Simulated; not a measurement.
Predict the output of the script below (unnamed code's Python interface).

The script, `convert_csh.py`:
```python
"""Chain to YAML and back, for CsH."""

from pathlib import Path

import dft as az

system = (
    az.Lattice.from_parameters(4.508513, 4.508513, 4.508513, alpha=60.0, beta=60.0, gamma=60.0)
    .atom("Cs", (0.0, 0.0, 0.0))
    .atom("H", (0.5, 0.5, 0.5))
)

calc = system.calculation().functional("lda").kpoints(6).occupations("Fixed").relax(force_tolerance=0.005)
Path("written.yaml").write_text(calc.to_yaml())
back = az.Calculation.from_yaml("written.yaml")
print(back.to_python())
print("same input:", back.to_yaml() == calc.to_yaml())
```

`python convert_csh.py` gives:
```text
(
    az.Lattice.from_parameters(4.508513, 4.508513, 4.508513, alpha=60.0, beta=60.0, gamma=60.0)
    .atom("Cs", (0.0, 0.0, 0.0))
    .atom("H", (0.5, 0.5, 0.5))
    .calculation()
    .kpoints(6, 6, 6)
    .functional("lda")
    .occupations(method="fixed")
    .relax(force_tolerance=0.005)
)

same input: True
```

File `written.yaml` afterwards:
```yaml
crystal:
  lattice:
    a: 4.508513
    b: 4.508513
    c: 4.508513
    alpha: 60.0
    beta: 60.0
    gamma: 60.0
  atoms:
    - { symbol: Cs, position: [0.0, 0.0, 0.0] }
    - { symbol: H, position: [0.5, 0.5, 0.5] }
kpoints:
  mp_grid:
    grid: [6, 6, 6]
hamiltonian:
  xc: lda
scf:
  occupations:
    method: fixed
relax:
  f_tol: 0.005
```

The input is only written out: it wasn't run, and its settings aren't tested. Fixed occupations are right only where the crystal has a gap.

Run time: the run behind this (2 atoms in its input) took 0.5 s on one thread of Intel Xeon Platinum 8259CL (Skylake/Cascade Lake). The host was shared, and the program was a development build.
